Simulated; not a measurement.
Input and command of a plane-wave DFT calculation:

```yaml
crystal:
  lattice:
    - [2.3856645402, 1.3773640645, 4.430900168]
    - [-2.3856645402, 1.3773640645, 4.430900168]
    - [0.0, -2.754728129, 4.430900168]
  atoms:
    - { symbol: Al, position: [0.0, 0.0, 0.0] }
    - { symbol: Al, position: [0.5, 0.5, 0.5] }
    - { symbol: Al, position: [0.6936681845, 0.6936681845, 0.6936681845] }
    - { symbol: Al, position: [0.3063318155, 0.3063318155, 0.3063318155] }
    - { symbol: O, position: [0.3545460529, 0.1657156822, 0.7245898683] }
    - { symbol: O, position: [0.8503443605, 0.3361788679, 0.6082171692] }
    - { symbol: O, position: [0.2381733538, 0.6615139898, 0.895053054] }
    - { symbol: O, position: [0.6798811748, 0.452551567, 0.1124188616] }
    - { symbol: O, position: [0.0677101681, 0.7778866889, 0.3992547464] }
    - { symbol: O, position: [0.5635084757, 0.9483498746, 0.2828820473] }
basis:
  ecutwfc: 420
kpoints:
  mp_grid: { grid: [6, 6, 6] }
hamiltonian:
  xc: lda
scf:
  occupations: { method: gaussian, width: 0.05 }
output:
  forces: true
  stress: true
  eigenvalues: true
```

```bash
dft run input.yaml --threads 2 --pin off --max-ram 5120MiB --backend cpu --events-out ev --progress --plain --runs-dir out
```

Processor: AMD EPYC 7R43 64-Core Processor (Zen 3), 2 threads, on a host shared with other jobs.

How long does it run, and how much memory does it take?

About 13 s on 2 threads of AMD EPYC 7R43 64-Core Processor (Zen 3), on a shared host, peak memory 0.51 GiB. It solves 34 bands at 112 k points (the mesh reduced by symmetry) with about 1689 plane waves, in 7 SCF iterations.
